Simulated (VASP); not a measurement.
Crystal: TlBi2.

```
Bi Tl
1.0
     5.70866    0.00000    0.00000
    -2.85433    4.94385    0.00000
     0.00000    0.00000    3.39376
Bi Tl
2 1
Direct
  0.33333 0.66667 0.50000
  0.66667 0.33333 0.50000
  0.00000 0.00000 0.00000
```

The cell is a database's computed one.

```yaml
Program: VASP 6.6.1
Task: relaxation of cell and atoms
Functional: revPBE
Dispersion: D3
Potentials_or_basis: VASP PAW PBE potentials, release 64 (Bi_d, Tl_d)
Cutoff: 600 eV
k_mesh: 6 × 6 × 8
Occupations: fermi-dirac, width 0.05 eV
Spin: no spin polarisation
```

At the start: pressure 0.7 GPa; volume 31.93 Å³/atom.

**Question.** How do energy, volume and symmetry change on relaxing?

**Answer.** Over 8 steps the energy falls by 2.8 meV/atom and the volume is 32.63 Å³/atom (+2.2 %); space group P6/mmm (No. 191, to 0.05 Å).

The path:
```
step  energy change (eV)  largest force (eV/Å)  pressure (GPa)  volume (Å³)
   1              0.0000                0.0000            0.67        95.78
   2             -0.0066                0.0000           -0.01        97.64
   3             -0.0069                0.0000           -0.13        98.04
   4             -0.0069                0.0000           -0.17        98.19
   5             -0.0082                0.0000           -0.09        98.00
   6             -0.0084                0.0000           -0.04        97.92
   7             -0.0084                0.0000           -0.02        97.91
   8             -0.0084                0.0000           -0.02        97.90
```

Final structure:
```
Bi Tl
1.0
     5.79331    0.00000    0.00000
    -2.89666    5.01716    0.00000
     0.00000    0.00000    3.36821
Bi Tl
2 1
Direct
  0.33333 0.66667 0.50000
  0.66667 0.33333 0.50000
  0.00000 0.00000 0.00000
```

Caveat: the PAW data sets were made with another functional, which shifts forces and pressure a little; pairwise dispersion overbinds metals, which lowers pressure and volume.

The revPBE+D3 cell relaxation behind this (3 atoms in its input) needed 2.9 min of wall time on one MPI rank of Intel Xeon 6975P-C (Granite Rapids). Launch command: `mpirun -np 1 vasp_std > vasp.out`. The host was shared with other jobs, which can slow a run.
